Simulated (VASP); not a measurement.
# BaO (Fm-3m) in VASP: settings compared

One crystal, BaO, is run at these levels: PBE, RPBE+D4; tasks: single point, relaxation of cell and atoms.

Program: VASP 6.6.1. These are calculated values, not measurements. Logs are shortened: lines on timing, memory, paths and dates and some standing lists are left out, and cuts for length are marked.

## 1. The crystal as given

Symmetry: Fm-3m, No. 225, cubic system. The conventional cell has a = 5.500 Å, b = 5.500 Å, c = 5.500 Å, α = 90.00°, β = 90.00°, γ = 90.00°. Ba (site symmetry m-3m) has 6 O at 2.75 Å as nearest neighbours. Around O (site symmetry m-3m) lie 6 Ba at 2.75 Å.

## 2. Single point, PBE

File INCAR:

```
SYSTEM = BaO
PREC = Accurate
ENCUT = 450
EDIFF = 1E-6
ISMEAR = 0
SIGMA = 0.02
LREAL = .False.
LASPH = .True.
NELM = 80
ALGO = Normal
ISIF = 2
LWAVE = .False.
LCHARG = .False.
GGA = PE
NBANDS = 15
```

File KPOINTS:

```
regular mesh
0
Gamma
  5 5 5
  0 0 0
```

File POSCAR:

```
BaO
1.0
    0.0000000000      2.7500000000      2.7500000000
    2.7500000000      0.0000000000      2.7500000000
    2.7500000000      2.7500000000      0.0000000000
Ba O
1 1
Direct
    0.0000000000      0.0000000000      0.0000000000
    0.5000000000      0.5000000000      0.5000000000
```

Potentials or basis: VASP PAW PBE potentials, release 64 (Ba_sv_GW, O_GW).

Command:

```console
$ cat potpaw_PBE.64/Ba_sv_GW/POTCAR potpaw_PBE.64/O_GW/POTCAR > POTCAR
$ mpirun -np 1 vasp_std > vasp.out
```

OUTCAR:

```text
SYSTEM = BaO
   PREC = Accurate
   ENCUT = 450
   EDIFF = 1E-6
   ISMEAR = 0
   LREAL = .False.
   LASPH = .True.
   NELM = 80
   ISIF = 2
   GGA = PE

 ion  position               nearest neighbor table
   1  0.000  0.000  0.000-
   2  0.500  0.500  0.500-

  LATTYP: Found a face centered cubic cell.
 ALAT       =     5.5000000000

  Lattice vectors:

 A1 = (   0.0000000000,   2.7500000000,   2.7500000000)
 A2 = (   2.7500000000,   0.0000000000,   2.7500000000)
 A3 = (   2.7500000000,   2.7500000000,   0.0000000000)

Analysis of symmetry for initial positions (statically):
=====================================================================
 Subroutine PRICEL returns:
 Original cell was already a primitive cell.

 Routine SETGRP: Setting up the symmetry group for a
 face centered cubic supercell.

 Subroutine GETGRP returns: Found 48 space group operations
 (whereof 48 operations were pure point group operations)
 out of a pool of 48 trial point group operations.

The static configuration has the point symmetry O_h .

Analysis of symmetry for dynamics (positions and initial velocities):
=====================================================================
 Subroutine PRICEL returns:
 Original cell was already a primitive cell.

 Routine SETGRP: Setting up the symmetry group for a
 face centered cubic supercell.

 Subroutine GETGRP returns: Found 48 space group operations
 (whereof 48 operations were pure point group operations)
 out of a pool of 48 trial point group operations.

The dynamic configuration has the point symmetry O_h .

 Subroutine INISYM returns: Found 48 space group operations
 (whereof 48 operations are pure point group operations),
 and found     1 'primitive' translations

----------------------------------------------------------------------------------------

                                     Primitive cell

  volume of cell :      41.5938

  direct lattice vectors                    reciprocal lattice vectors
     0.000000000  2.750000000  2.750000000    -0.181818182  0.181818182  0.181818182
     2.750000000  0.000000000  2.750000000     0.181818182 -0.181818182  0.181818182
     2.750000000  2.750000000  0.000000000     0.181818182  0.181818182 -0.181818182

  length of vectors
     3.889087297  3.889087297  3.889087297     0.314918329  0.314918329  0.314918329

  position of ions in fractional coordinates (direct lattice)
     0.000000000  0.000000000  0.000000000
     0.500000000  0.500000000  0.500000000

  ion indices of the primitive-cell ions
   primitive index   ion index
                 1           1
                 2           2

----------------------------------------------------------------------------------------

 KPOINTS: regular mesh

Automatic generation of k-mesh.
 Grid dimensions read from file:
 generate k-points for:    5    5    5

 Generating k-lattice:

  Cartesian coordinates                     Fractional coordinates (reciprocal lattice)
    -0.036363636  0.036363636  0.036363636     0.200000000  0.000000000  0.000000000
     0.036363636 -0.036363636  0.036363636     0.000000000  0.200000000  0.000000000
     0.036363636  0.036363636 -0.036363636     0.000000000  0.000000000  0.200000000

  Length of vectors
     0.062983666  0.062983666  0.062983666

  Shift w.r.t. Gamma in fractional coordinates (k-lattice)
     0.000000000  0.000000000  0.000000000

 Subroutine IBZKPT returns following result:
 ===========================================

 Found     10 irreducible k-points:

 Following reciprocal coordinates:
            Coordinates               Weight
  0.000000  0.000000  0.000000      1.000000
  0.200000  0.000000  0.000000      8.000000
  0.400000  0.000000  0.000000      8.000000
  0.200000  0.200000  0.000000      6.000000
  0.400000  0.200000  0.000000     24.000000
 -0.400000  0.200000  0.000000     24.000000
 -0.200000  0.200000  0.000000     12.000000
  0.400000  0.400000  0.000000      6.000000
 -0.400000  0.400000  0.000000     12.000000
 -0.400000  0.400000  0.200000     24.000000
   k-points           NKPTS =     10   k-points in BZ     NKDIM =     10   number of bands    NBANDS=     15
   number of dos      NEDOS =    301   number of ions     NIONS =      2
   total plane-waves  NPLWV =  21952
   dimension x,y,z NGX =    28 NGY =   28 NGZ =   28
   dimension x,y,z NGXF=    56 NGYF=   56 NGZF=   56
   ions per type =               1   1
   NGX,Y,Z   is equivalent  to a cutoff of  11.97, 11.97, 11.97 a.u.
   NGXF,Y,Z  is equivalent  to a cutoff of  23.94, 23.94, 23.94 a.u.
 SYSTEM =  BaO
   PREC   = accura    normal or accurate (medium, high low for compatibility)
   ISTART =      0    job   : 0-new  1-cont  2-samecut
   ICHARG =      2    charge: 1-file 2-atom 10-const
   ISPIN  =      1    spin polarized calculation?
   LNONCOLLINEAR =      F non collinear calculations
   LSORBIT =      F    spin-orbit coupling
   LASPH  =      T    aspherical Exc in radial PAW
   ENCUT  =  450.0 eV  33.07 Ry    5.75 a.u.   6.73  6.73  6.73*2*pi/ulx,y,z
   NELM   =     80;   NELMIN=  2; NELMDL= -5     # of ELM steps
   EDIFF  = 0.1E-05   stopping-criterion for ELM
   LREAL  =      F    real-space projection
   EDIFFG = 0.1E-04   stopping-criterion for IOM
   NSW    =      0    number of steps for IOM
   IBRION =     -1    ionic relax: 0-MD 1-quasi-New 2-CG
   NFREE  =      0    steps in history (QN), initial steepest desc. (CG)
   ISIF   =      2    stress and relaxation
   ISYM   =      2    0-nonsym 1-usesym 2-fastsym
   POTIM  = 0.5000    time-step for ionic-motion
   TEBEG  =    0.0;   TEEND  =   0.0 temperature during run
   PSTRESS=    0.0 pullay stress
   NELECT =      16.0000    total number of electrons
   NUPDOWN=      -1.0000    fix difference up-down
   EMIN   =  10.00;   EMAX   =-10.00  energy-range for DOS
   EFERMI =   0.00;   METHOD = LEGACY
   ISMEAR =     0;   SIGMA  =   0.02  broadening in eV -4-tet -1-fermi 0-gaus
   EFERMI_NEDOS =   21; number of points for ismear=-14 and -15
   IALGO  =     38    algorithm
   IMIX   =      4    mixing-type and parameters
     AMIX     =   0.40;   BMIX     =  1.00
     AMIX_MAG =   1.60;   BMIX_MAG =  1.00
  volume/ion in A,a.u.               =      20.80       140.34
  Fermi-wavevector in a.u.,A,eV,Ry     =   1.190617  2.249940 19.287200  1.417569
  Thomas-Fermi vector in A             =   2.326698
   LORBIT       =      0    0 simple, 1 ext, 2 COOP (PROOUT), +10 PAW based schemes
   GGA     = PE    functional components
   LHFCALC =     F    Hartree Fock is set to
   AEXX    =    0.0000 exact exchange contribution
   IVDW    =     0    specifies the selected vdW correction
   LEPSILON=     F    determine dielectric tensor
   LRPA    =     F    only Hartree local field effects (RPA)
 non-spin polarized calculation
 Gauss-broadening in eV      SIGMA  =   0.02
  energy-cutoff  :      450.00
  volume of cell :       41.59
 maximum number of plane-waves:       914
   NGX = 13   NGY = 13   NGZ = 13

 number of electron      15.9999995 magnetization

 Free energy of the ion-electron system (eV)
  ---------------------------------------------------
  ext. energy  EPLUGINS =         0.00000000
  ---------------------------------------------------
  free energy    TOTEN  =       -13.28163759 eV

  energy without entropy =      -13.28163759  energy(sigma->0) =      -13.28163759

 E-fermi :   4.5853     XC(G=0):  -9.9882

 val. band max:        4.4509496545   @ k =  -0.4000   0.4000   0.0000
 cond. band min:       6.6840969915   @ k =   0.4000   0.4000   0.0000
 fundamental gap:      2.2331473369
 Fermi energy:         4.5853085145

 k-point     1 :       0.0000    0.0000    0.0000
  band No.  band energies     occupation
      1     -21.2638      2.00000
      2     -10.5305      2.00000
      3      -5.7401      2.00000
      4      -5.7401      2.00000
      5      -5.7401      2.00000
      6       4.0441      2.00000
      7       4.0441      2.00000
      8       4.0441      2.00000
      9       8.2432      0.00000
     10       9.2880      0.00000
     11       9.2880      0.00000
     12       9.2880      0.00000
     13      11.6067      0.00000
     14      11.6067      0.00000
     15      12.0546      0.00000

 k-point     2 :       0.2000    0.0000    0.0000
  band No.  band energies     occupation
      1     -21.1694      2.00000
      2     -10.7991      2.00000
      3      -5.8327      2.00000
      4      -5.7841      2.00000
      5      -5.7841      2.00000
      6       3.3826      2.00000
      7       3.6279      2.00000
      8       3.6279      2.00000
      9       8.9035      0.00000
     10       9.8062      0.00000
     11       9.9514      0.00000
     12       9.9514      0.00000
     13      12.4892      0.00000
     14      12.4892      0.00000
     15      13.4824      0.00000

 k-point     3 :       0.4000    0.0000    0.0000
  band No.  band energies     occupation
      1     -21.0084      2.00000
      2     -11.2345      2.00000
      3      -5.9655      2.00000
      4      -5.8527      2.00000
      5      -5.8527      2.00000
      6       2.6100      2.00000
      7       3.0696      2.00000
      8       3.0696      2.00000
      9       9.3509      0.00000
     10      11.4372      0.00000
     11      11.4372      0.00000
     12      11.8695      0.00000
     13      13.6920      0.00000
     14      13.6920      0.00000
     15      14.8882      0.00000
[... 91 lines left out ...]
 k-point     9 :      -0.4000    0.4000    0.0000
  band No.  band energies     occupation
      1     -20.9047      2.00000
      2     -10.8837      2.00000
      3      -7.1556      2.00000
      4      -6.2786      2.00000
      5      -6.2495      2.00000
      6       3.7647      2.00000
      7       3.9023      2.00000
      8       4.4509      2.00000
      9       7.4616      0.00000
     10      11.4045      0.00000
     11      11.4597      0.00000
     12      13.1281      0.00000
     13      13.8116      0.00000
     14      14.0625      0.00000
     15      14.7714      0.00000

 k-point    10 :      -0.4000    0.4000    0.2000
  band No.  band energies     occupation
      1     -20.9215      2.00000
      2     -10.9896      2.00000
      3      -6.7393      2.00000
      4      -6.6560      2.00000
      5      -5.8613      2.00000
      6       3.1566      2.00000
      7       3.9407      2.00000
      8       4.2302      2.00000
      9       8.3801      0.00000
     10      10.1658      0.00000
     11      11.7218      0.00000
     12      13.1282      0.00000
     13      13.8570      0.00000
     14      13.8876      0.00000
     15      14.9606      0.00000

------------------------ aborting loop because EDIFF is reached ----------------------------------------

  FORCE on cell =-STRESS in cart. coord.  units (eV):
  Direction    XX          YY          ZZ          XY          YZ          ZX
  --------------------------------------------------------------------------------------
  -------------------------------------------------------------------------------------
  Total        0.4800136      0.4800136      0.4800136      0.0000000      0.0000000     -0.0000000
  in kB       18.4899640     18.4899640     18.4899640      0.0000000      0.0000000     -0.0000000
  external PRESSURE =      18.4899640 kB  Pullay stress =       0.0000000 kB

 VOLUME and BASIS-vectors are now :
 -----------------------------------------------------------------------------
  energy-cutoff  :      450.00
  volume of cell :       41.59
      direct lattice vectors                 reciprocal lattice vectors
     0.000000000  2.750000000  2.750000000    -0.181818182  0.181818182  0.181818182
     2.750000000  0.000000000  2.750000000     0.181818182 -0.181818182  0.181818182
     2.750000000  2.750000000  0.000000000     0.181818182  0.181818182 -0.181818182

 POSITION                                       TOTAL-FORCE (eV/Angst)
 -----------------------------------------------------------------------------------
      0.00000      0.00000      0.00000         0.000000      0.000000      0.000000
      2.75000      2.75000      2.75000        -0.000000     -0.000000     -0.000000
 -----------------------------------------------------------------------------------
    total drift:                                0.000000      0.000000      0.000000

  FREE ENERGIE OF THE ION-ELECTRON SYSTEM (eV)
  ---------------------------------------------------
  free  energy   TOTEN  =       -13.2816375894 eV

  energy  without entropy=      -13.2816375894  energy(sigma->0) =      -13.28163759
```

Run time: 14 s. Hardware: 1 thread of Intel Xeon Platinum 8488C (Sapphire Rapids), shared host; peak memory 0.16 GiB.

What came out:

```yaml
Free_energy: -13.2816 eV
Band_gap_on_the_k_mesh: 2.23 eV, indirect (least direct gap 2.43 eV)
```

Caveat: the cutoff is under 1.25 times the usual one of these potentials, so pressure, stress and relaxed cells hold a basis-set (Pulay) error; spin-orbit coupling is left out, which moves the levels of the heavy elements; an odd mesh through Γ misses points on the zone boundary, where band edges often lie. PBE gaps usually lie below the measured ones, often by a third to a half.

## 3. Relaxation of cell and atoms, RPBE+D4

File run.py:

```python
from ase.calculators.vasp import Vasp
from ase.filters import UnitCellFilter
from ase.io import read
from ase.optimize import BFGS

atoms = read('POSCAR')
calc = Vasp(
    directory='calc',
    xc='rpbe',
    pp='PBE',
    setups={'base': 'minimal', 'O': '_s'},
    prec='Accurate',
    encut=480,
    ediff=1e-07,
    ismear=-1,
    sigma=0.1,
    lreal=False,
    lasph=True,
    nelm=60,
    algo='Normal',
    isif=2,
    lwave=False,
    lcharg=False,
    ivdw=13,
    kpts=[8, 8, 8],
    gamma=True,
)
atoms.calc = calc
opt = BFGS(UnitCellFilter(atoms), trajectory='relax.traj')
converged = opt.run(fmax=0.005, steps=40)
print('converged:', converged)

print('energy (eV):', atoms.get_potential_energy())
print('free energy (eV):', atoms.get_potential_energy(force_consistent=True))
print('forces (eV/A):')
print(atoms.get_forces())
print('stress (eV/A^3, Voigt):', atoms.get_stress())
print('Fermi level (eV):', calc.get_fermi_level())
print('cell (A, degrees):', atoms.cell.cellpar())
print('volume (A^3):', atoms.get_volume())
print('scaled positions:')
print(atoms.get_scaled_positions())
```

POSCAR is that of step 2.

Potentials or basis: VASP PAW PBE potentials, release 64 (Ba_sv, O_s).

Command:

```console
$ python run.py
```

Run time: 30 s. Hardware: 1 thread of Intel Xeon 6975P-C (Granite Rapids), shared host; peak memory 0.16 GiB.

Results (log left out):

```
Free energy                            : -11.7819 eV
Relaxed volume                         : 22.11 Å³/atom
Relaxed cell                           : a = 3.969 Å, b = 3.969 Å, c = 3.969 Å, α = 60.00°, β = 60.00°, γ = 60.00°
Space group after relaxing (to 0.05 Å) : Fm-3m (No. 225)
Energy gained by relaxing              : 19.6 meV/atom
Ionic steps                            : 4
Pressure after relaxing                : 0.0 GPa
Band gap on the k mesh                 : 2.22 eV, direct
Dispersion energy per atom             : -0.326 eV
```

Step by step:
| step | energy change (eV) | largest force (eV/Å) | pressure (GPa) | volume (Å³) |
| --- | --- | --- | --- | --- |
| 1 | 0.0000 | 0.0000 | 4.68 | 41.59 |
| 2 | -0.0146 | 0.0000 | 3.59 | 42.14 |
| 3 | -0.0388 | 0.0000 | 0.33 | 44.02 |
| 4 | -0.0392 | 0.0000 | 0.03 | 44.23 |

Final structure:
```
Ba O
1.0
     0.00000    2.80682    2.80682
     2.80682    0.00000    2.80682
     2.80682    2.80682    0.00000
Ba O
1 1
Cartesian
  0.0000 0.0000 0.0000
  2.8068 2.8068 2.8068
```

Levels at points of the mesh, in eV from the valence-band top:
| k point | band 5 | band 6 | band 7 | band 8 | band 9 | band 10 | band 11 | band 12 |
| --- | --- | --- | --- | --- | --- | --- | --- | --- |
| (0.00, 0.00, 0.00) | -10.61 | -0.24 | -0.24 | -0.24 | 3.57 | 4.75 | 4.75 | 4.75 |
| (0.50, 0.00, 0.00) | -10.72 | -1.79 | -1.29 | -1.29 | 4.97 | 7.05 | 7.05 | 8.16 |
| (0.50, 0.50, 0.00) | -11.11 | -0.10 | -0.10 | 0.00 | 2.22 | 5.85 | 8.66 | 9.35 |

Caveat: the PAW data sets were made with another functional, which shifts forces and pressure a little; spin-orbit coupling is left out, which moves the levels of the heavy elements.

## 4. The reference run

An earlier run on the cell as given: functional PBE; potentials or basis VASP PAW PBE potentials, release 64 (Ba_sv, O); cutoff 520 eV; k mesh 8 × 8 × 8; occupations fermi-dirac, width 0.05 eV; no spin polarisation.

* Pressure: 4.9 GPa
* Band gap on the k mesh: 1.90 eV, direct

## 5. Overview

| task | level | potentials or basis | cell | k mesh | cutoff (eV) | smearing | optimiser | gap on the mesh (eV) | pressure (GPa) |
| --- | --- | --- | --- | --- | --- | --- | --- | --- | --- |
| single point | PBE | VASP PAW PBE potentials, release 64 (Ba_sv_GW, O_GW) | as given | 5 × 5 × 5 | 450 | gaussian 0.02 eV | - | 2.23 | - |
| relaxation of cell and atoms | RPBE+D4 | VASP PAW PBE potentials, release 64 (Ba_sv, O_s) | relaxed | 8 × 8 × 8 | 480 | fermi-dirac 0.1 eV | BFGS | 2.22 | 0.0 |
| single point | PBE | VASP PAW PBE potentials, release 64 (Ba_sv, O) | as given | 8 × 8 × 8 | 520 | fermi-dirac 0.05 eV | - | 1.90 | 4.9 |

Alike in all rows: no spin polarisation.

Caveats: spin-orbit coupling is left out, which moves the levels of the heavy elements; the cutoff is under 1.25 times the usual one of these potentials, so pressure, stress and relaxed cells hold a basis-set (Pulay) error (some runs); an odd mesh through Γ misses points on the zone boundary, where band edges often lie (some runs); the PAW data sets were made with another functional, which shifts forces and pressure a little (some runs).

Absolute energies hang on the potentials; compare differences alone.
